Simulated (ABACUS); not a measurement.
# SiC (Moissanite 3C) (F-43m) in ABACUS: notebook

Aim: see how the results for SiC (Moissanite 3C) move with the level of theory and the settings. Levels: r2SCAN, PW91, TM. Tasks: single point.

Everything below comes from runs of ABACUS 3.10.1. Logs are shortened: lines on timing, memory, paths and dates and some standing lists are left out, and cuts for length are marked.

**The experiment to reproduce.**

“Insight into the structural, elastic and electronic properties of a new orthorhombic 6O-SiC polytype”, 2020, pmc:7200658 quotes, for a bulk crystal of SiC: band gap 2.4 eV (indirect).

The runs below are set against these values where they give the same quantity.

### 1 The crystal as given

It takes space group F-43m (No. 216, cubic). Conventional cell: a = 4.358 Å, b = 4.358 Å, c = 4.358 Å, α = 90.00°, β = 90.00°, γ = 90.00°. Si (site symmetry -43m) has 4 C at 1.89 Å as nearest neighbours. C (site symmetry -43m) is surrounded by 4 Si at 1.89 Å.

### 2 Single point, r2SCAN

Contents of INPUT:

```
INPUT_PARAMETERS
suffix              SiC
calculation         scf
basis_type          pw
pseudo_dir          ./
symmetry            1
dft_functional      MGGA_X_R2SCAN+MGGA_C_R2SCAN
ecutwfc             95
pseudo_rcut         10
nspin               1
nbands              14
ks_solver           dav
smearing_method     fd
smearing_sigma      0.00367493
scf_thr             1e-08
scf_nmax            100
mixing_type         broyden
mixing_beta         0.7
cal_force           1
cal_stress          1
mixing_tau          1
out_chg             1
kpar                4
```

Contents of STRU:

```
ATOMIC_SPECIES
Si 28.0850 Si_ONCV_PBE-1.2.upf
C 12.0110 C_ONCV_PBE-1.2.upf

LATTICE_CONSTANT
1.8897261246

LATTICE_VECTORS
0.0000000000 2.1790000000 2.1790000000
2.1790000000 0.0000000000 2.1790000000
2.1790000000 2.1790000000 0.0000000000

ATOMIC_POSITIONS
Direct

Si
0.0
1
0.0000000000 0.0000000000 0.0000000000 1 1 1

C
0.0
1
0.7500000000 0.7500000000 0.7500000000 1 1 1
```

Contents of KPT:

```
K_POINTS
0
Gamma
6 6 6 0 0 0
```

Potentials or basis: SG15 ONCV 1.2 PBE, plane waves.

On the command line:

```sh
> OMP_NUM_THREADS=1 mpirun -np 4 abacus > log
```

running log:

```text
ABACUS v3.10.1

               Atomic-orbital Based Ab-initio Computation at UStc

 ------------------------------------------------------------------------------------

 READING GENERAL INFORMATION
                           global_out_dir = OUT.SiC/
                           global_in_card = INPUT
                               pseudo_dir = ./
[... 8 lines left out ...]

 READING ATOM TYPE 1
                               atom label = Si
                      L=0, number of zeta = 1
                      L=1, number of zeta = 1
                      L=2, number of zeta = 1
             number of atom for this type = 1

 READING ATOM TYPE 2
                               atom label = C
                      L=0, number of zeta = 1
                      L=1, number of zeta = 1
                      L=2, number of zeta = 1
             number of atom for this type = 1

                        TOTAL ATOM NUMBER = 2
DIRECT COORDINATES
    atom                   x                   y                   z     mag                  vx                  vy                  vz
taud_Si1            0.0000000000        0.0000000000        0.0000000000  0.0000        0.0000000000        0.0000000000        0.0000000000
taud_C1            0.7500000000        0.7500000000        0.7500000000  0.0000        0.0000000000        0.0000000000        0.0000000000

                          Volume (Bohr^3) = 139.636
                             Volume (A^3) = 20.6919

 Lattice vectors: (Cartesian coordinate: in unit of a_0)
                   +0              +2.179              +2.179
               +2.179                  +0              +2.179
               +2.179              +2.179                  +0
 Reciprocal vectors: (Cartesian coordinate: in unit of 2 pi/a_0)
            -0.229463           +0.229463           +0.229463
            +0.229463           -0.229463           +0.229463
            +0.229463           +0.229463           -0.229463
 The esolver type has been set to : ksdft_pw

                PAO radial cut off (Bohr) = 10

 Read in pseudopotential file is Si_ONCV_PBE-1.2.upf
                     pseudopotential type = NC
          exchange-correlation functional = PBE
                 nonlocal core correction = 0
                        valence electrons = 4
                                     lmax = 1
                           number of zeta = 0
                     number of projectors = 4
                           L of projector = 0
                           L of projector = 0
                           L of projector = 1
                           L of projector = 1
 XC functional updated to : MGGA_X_R2SCAN+MGGA_C_R2SCAN
          exchange-correlation functional = MGGA_X_R2SCAN+MGGA_C_R2SCAN
                PAO radial cut off (Bohr) = 10

 Read in pseudopotential file is C_ONCV_PBE-1.2.upf
                     pseudopotential type = NC
          exchange-correlation functional = PBE
                 nonlocal core correction = 0
                        valence electrons = 4
                                     lmax = 1
                           number of zeta = 0
                     number of projectors = 4
                           L of projector = 0
                           L of projector = 0
                           L of projector = 1
                           L of projector = 1
 XC functional updated to : MGGA_X_R2SCAN+MGGA_C_R2SCAN
          exchange-correlation functional = MGGA_X_R2SCAN+MGGA_C_R2SCAN
     initial pseudo atomic orbital number = 0

 SETUP THE ELECTRONS NUMBER
            electron number of element Si = 4
      total electron number of element Si = 4
             electron number of element C = 4
       total electron number of element C = 4
            AUTOSET number of electrons:  = 8
                           occupied bands = 4
                                   NBANDS = 14
                                   NLOCAL = 18

 SETUP THE PLANE WAVE BASIS
 energy cutoff for charge/potential (unit:Ry) = 380
            fft grid for charge/potential = [ 40, 40, 40 ]
                        fft grid division = [ 1, 1, 1 ]
        big fft grid for charge/potential = [ 40, 40, 40 ]
                                     nbxx = 64000
                                     nrxx = 64000

 SETUP PLANE WAVES FOR CHARGE/POTENTIAL
                    number of plane waves = 17477
                         number of sticks = 889

 PARALLEL PW FOR CHARGE/POTENTIAL
     PROC   COLUMNS(POT)             PW
        1            889          17477
 --------------- sum -------------------
[... 38 lines left out ...]
                                       C2 = 3
                                       C3 = 8
                                       C4 = 0
                                       C6 = 0
                                       S1 = 6
                                       S3 = 0
                                       S4 = 6
                                       S6 = 0
                              POINT GROUP = T_d
                                       C2 = 3
                                       C3 = 8
                                       C4 = 0
                                       C6 = 0
                                       S1 = 6
                                       S3 = 0
                                       S4 = 6
                                       S6 = 0
               POINT GROUP IN SPACE GROUP = T_d

 SETUP K-POINTS
                                    nspin = 1
                   Input type of k points = Monkhorst-Pack(Gamma)
                                   nkstot = 216
                       right hand lattice = 1
(for reciprocal lattice: )
                             BRAVAIS TYPE = 2
                     BRAVAIS LATTICE NAME = 02. Cubic I (body-centered)
                                    ibrav = 2
                       right hand lattice = 1
(for k-lattice: )
                             BRAVAIS TYPE = 2
                     BRAVAIS LATTICE NAME = 02. Cubic I (body-centered)
                                    ibrav = 2
                       right hand lattice = 1
                        ROTATION MATRICES = 48
                               nkstot_ibz = 16
K-POINTS REDUCTION ACCORDING TO SYMMETRY
     IBZ    DIRECT_X    DIRECT_Y    DIRECT_Z  WEIGHT  ibz2bz
       1  0.00000000  0.00000000  0.00000000  0.0046       0
       2  0.16666667  0.16666667  0.16666667  0.0370       1
       3  0.33333333  0.33333333  0.33333333  0.0370       2
       4  0.50000000  0.50000000  0.50000000  0.0185       3
       5  0.16666667  0.16666667  0.00000000  0.0278       7
       6  0.33333333  0.33333333  0.16666667  0.1111       8
[... 8 lines left out ...]
      15  0.50000000  0.33333333 -0.33333333  0.1111      52
      16  0.50000000  0.33333333 -0.16666667  0.0556      58

                               nkstot now = 16
[... K-POINTS DIRECT COORDINATES: 16 rows ...]

           k-point number in this process = 4
       minimum distributed K point number = 4
[... stars of the k points ...]

[... K-POINTS CARTESIAN COORDINATES: 4 rows ...]

[... K-POINTS DIRECT COORDINATES: 4 rows ...]

 SETUP PLANE WAVES FOR WAVE FUNCTIONS
     energy cutoff for wavefunc (unit:Ry) = 95
              fft grid for wave functions = [ 40, 40, 40 ]
                    number of plane waves = 2685
                         number of sticks = 253

 PARALLEL PW FOR WAVE FUNCTIONS
     PROC   COLUMNS(POT)             PW
        1            253           2685
 --------------- sum -------------------
        1            253           2685

 SETUP NONLOCAL PSEUDOPOTENTIALS IN PLANE WAVE BASIS
 Si non-local projectors:
 projector 1 L=0
 projector 2 L=0
 projector 3 L=1
 projector 4 L=1
 C non-local projectors:
 projector 1 L=0
 projector 2 L=0
 projector 3 L=1
 projector 4 L=1
      TOTAL NUMBER OF NONLOCAL PROJECTORS = 16

 Init Non-Local PseudoPotential table :
 Init Non-Local-Pseudopotential done.

                                     npwx = 2186

 -------------------------------------------
 SELF-CONSISTENT
 -------------------------------------------
                                 init_chg = atomic

 PW ALGORITHM --------------- ION=   1  ELEC=   1--------------------------------

 Density error is 0.361538738876
                          Error Threshold = 0.01
----------------------------------------------------------
     Energy           Rydberg                 eV
----------------------------------------------------------
 E_KohnSham     -19.2058803879       -261.3094083825
 E_Harris       -18.1007685730       -246.2735907719
 E_Fermi        0.6738053679         9.1675923464
----------------------------------------------------------
[... 51 lines left out ...]
 Density error is 6.27784356724e-09
                          Error Threshold = 1.3891611319e-08
----------------------------------------------------------
     Energy           Rydberg                 eV
----------------------------------------------------------
 E_KohnSham     -19.3054924800       -262.6647004245
 E_KS(sigma->0) -19.3054924800       -262.6647004236
 E_Harris       -19.3055178241       -262.6650452489
 E_band         1.8432461002         25.0786497788
 E_one_elec     5.3518118364         72.8151355989
 E_Hartree      2.3692855955         32.2357842882
 E_xc           -6.0953681423        -82.9317381428
 E_Ewald        -20.9312217695       -284.7838821670
 E_entropy(-TS) -0.0000000001        -0.0000000018
 E_descf        0.0000000000         0.0000000000
 E_exx          0.0000000000         0.0000000000
 E_Fermi        0.7526247469         10.2399850131
----------------------------------------------------------

 charge density convergence is achieved
 final etot is -262.66470042 eV
 EFERMI = 10.239985013 eV

 STATE ENERGY(eV) AND OCCUPATIONS    NSPIN == 1
 1/4 kpoint (Cartesian) = 0.0000 0.0000 0.0000 (2133 pws)
       1       -6.93991     0.00925926
       2        9.38124     0.00925926
       3        9.38124     0.00925926
       4        9.38124     0.00925926
       5        15.9673    1.65780e-52
       6        17.1892    4.03782e-63
       7        17.1892    4.03782e-63
       8        17.1892    4.03782e-63
       9        24.6811        0.00000
      10        24.6811        0.00000
      11        26.9328        0.00000
      12        27.8244        0.00000
      13        27.8244        0.00000
      14        27.8244        0.00000
[... 35 lines left out ...]
       2       0.487192      0.0370370
       3        8.25987      0.0370370
       4        8.25987      0.0370370
       5        15.1880    3.89941e-45
       6        17.1434    4.04074e-62
       7        17.1434    4.04074e-62
       8        20.3449        0.00000
       9        26.7141        0.00000
      10        27.8119        0.00000
      11        27.8119        0.00000
      12        30.7442        0.00000
      13        30.7442        0.00000
      14        33.0516        0.00000

------------------------------------------------------------------------------------------
 TOTAL-FORCE (eV/Angstrom)
------------------------------------------------------------------------------------------
                       Si1         0.0000000000         0.0000000000         0.0000000000
                        C1         0.0000000000         0.0000000000         0.0000000000
------------------------------------------------------------------------------------------

----------------------------------------------------------------
 TOTAL-STRESS (KBAR)
----------------------------------------------------------------
        12.1954853738        -0.0000000000        -0.0000000000
        -0.0000000000        12.1954853738         0.0000000000
        -0.0000000000         0.0000000000        12.1954853738
----------------------------------------------------------------
 TOTAL-PRESSURE: 12.195485 KBAR

 --------------------------------------------
 !FINAL_ETOT_IS -262.6647004244638879 eV
 --------------------------------------------
```

It took 7.7 s on 4 MPI ranks of Intel Xeon Platinum 8488C (Sapphire Rapids), shared host; peak memory 0.32 GiB.

Results:

```
Free energy            : -262.6647 eV
Pressure               : 1.2 GPa
Band gap on the k mesh : 1.72 eV, indirect (least direct gap 5.07 eV)
```

Caveat: the potentials were made for another functional, which shifts forces and pressure.

[end of part 1 of 2]
